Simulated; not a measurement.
A crystal relaxed with r2SCAN+rVV10 in a PAW code has space group Pm-3m (No. 221) and a = 4.186 Å.

```csv
atom,site,x,y,z
Tl,1a,0.0000,0.0000,0.0000
Xx,1b,0.5000,0.5000,0.5000
```

The r2SCAN gap is indirect, 1.93 eV (Γ–R (0.34 of the way from Γ) to R), below the direct gap of 2.40 eV at X. The HSE06 gap is indirect, 2.21 eV (X to R), below the direct gap of 2.57 eV at X. Meshes: r2SCAN 6×6×6, HSE06 4×4×4. r2SCAN's ε∞ is 6.5 in all directions.

Problem. Which element is Xx?
A. H
B. I
C. F
D. Cl

Solution. B. Xx is I: TlI (started from an entry of an open crystallographic database). Around Tl lie 8 I at 3.63 Å; around I lie 8 Tl at 3.63 Å.

No spin polarisation and no zero-point or thermal motion.

Spin-orbit coupling is left out; in compounds of Pb, Bi, Tl or Hg it can lower a gap by up to about 1 eV, split its edges or invert the bands.

Where an edge lies off the special points, it is a point of the mesh or the k point where a search put PBE's edge or least direct gap, reused for the other functionals, whose own edges may lie a little apart.

The meshes of the hybrids are coarse, so their gaps aren't converged to the digits shown.

Cost: 8 timed runs behind this (inputs of 2 atoms) took 1.4 to 51 s of wall time each (median 9 s), on 2 threads (processor not recorded). Among them: PBE band structure, 2 s; r2SCAN single point, 3.3 s; r2SCAN+rVV10 relaxation, 15 s; HSE06 single point, 36 s. Each time covers all that its run computed. The program was a development build.
